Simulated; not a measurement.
# LiSbWO6 — ¹²¹Sb nuclear quadrupole resonance

Cell: a computed structure from the Materials Project (it need not be an observed phase), atoms as given.

Space group Imma (No. 74); a = 7.2087, b = 7.4259, c = 10.3456 Å.

| site | Wyckoff | site symmetry | x | y | z |
| --- | --- | --- | --- | --- | --- |
| Li | 4b | 2/m.. | 0.0000 | 0.0000 | 0.5000 |
| Sb | 4d | .2/m. | 0.2500 | 0.2500 | 0.7500 |
| W | 4a | 2/m.. | 0.0000 | 0.5000 | 0.0000 |
| O7 | 16j | 1 | 0.1941 | 0.4437 | 0.8777 |
| O8 | 4e | mm2 | 0.0000 | 0.2500 | 0.6656 |
| O15 | 4e | mm2 | 0.5000 | 0.2500 | 0.4451 |

One atom of each set is listed; the run and its k-mesh use a cell of 18 atoms with edges of 7.32, 7.32, 7.32 Å.

Method: Kohn–Sham DFT, r2SCAN, plane waves and PAW, scalar-relativistic, 500 eV cutoff, Γ-centred 5×5×5 k-points, Fermi–Dirac smearing 0.02 eV.

¹²¹Sb: I = 5/2, Q = -543.0 mb (year-2017 value). Static lattice, zero field.

(1) Predict the zero-field ¹²¹Sb lines of each site.

(2) And for ¹²³Sb (I = 7/2, Q = -692.0 mb) on Sb?

## Answers

(1) For I = 5/2 and η = 0 the lines are 3|C_Q|/20 and twice that; η pulls their ratio below 2. At large η the states mix, and weaker lines appear at sums of the main ones; lines under 5 % of the strongest are left out.

```tsv
site	atoms	V_zz (10²¹ V/m²)	C_Q (MHz)	η	line frequencies (MHz)
Sb	2	-2.26	29.7	0.83	6.99, 8.07, 15.1
```

(2) C_Q scales with Q to 37.8 MHz, with lines at 4.94, 6.30, 7.50 MHz.

At this cell the r2SCAN pressure is -7 GPa, so with r2SCAN the cell would shrink if it were relaxed. The entry's cell may itself be off. The largest force is 0.8 eV/Å, so the atoms aren't at the calculated equilibrium and relaxing them would move these values. Without spin–orbit coupling (the program notes it for Sb) the gradients can shift by some per cent, and by up to a factor of two, as the program warns. With these PAW files V_zz is typically within 2 to 3 % of all-electron values, but misses above 10 % occur on Sb.

The run took 1.9 min of wall time (1.9 min of CPU time) and 1.5 GiB at its peak, on 1 thread of Arm Neoverse V2 (aarch64; 8 cores open to the job, memory cap 2.5 GiB, no GPU), a shared host with a load of 0.5 a core.
